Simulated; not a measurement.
A run of the program is set up as follows.

input.yaml

```yaml
crystal:
  lattice:
    - [4.942, 0.0, 0.0]
    - [-2.471, 4.2798975455, 0.0]
    - [0.0, 0.0, 3.976]
  atoms:
    - { symbol: "Y", position: [0.0, 0.0, 0.0] }
    - { symbol: Co, position: [0.0, 0.5, 0.5], spin: 2.0 }
    - { symbol: Co, position: [0.5, 0.5, 0.5], spin: -1.0 }
    - { symbol: Co, position: [0.5, 0.0, 0.5], spin: 2.0 }
    - { symbol: Co, position: [0.6666666667, 0.3333333333, 0.0], spin: -1.0 }
    - { symbol: Co, position: [0.3333333333, 0.6666666667, 0.0], spin: 2.0 }
hamiltonian:
  xc: pbe
  pseudopotentials: { kind: paw }
magnetization:
  spin_polarized: true
kpoints:
  mp_grid: { grid: [6, 6, 7] }
scf:
  occupations: { method: fermi_dirac, width: 0.05 }
output:
  forces: true
  stress: true
  eigenvalues: true
```

Potentials or basis: built-in PAW.

Launch:

```bash
$ dft run input.yaml --threads 2 --pin off --max-ram 5632MiB --backend cpu --events-out ev --progress --plain --runs-dir out
```

(1) Estimate the absolute moment.

(2) What does it give for the site moments?

## Answers

(1) 8.80 μB per cell.

(2) Y -0.18; Co +1.62, +1.58 μB.

Caveat: the starting moments weren't kept.

Timing: the PBE single point behind this (6 atoms in its input) took 37 s of wall time on 2 threads of Intel Xeon Platinum 8488C (Sapphire Rapids), with a peak memory of 0.74 GiB. The host was shared, and the program was a development build.
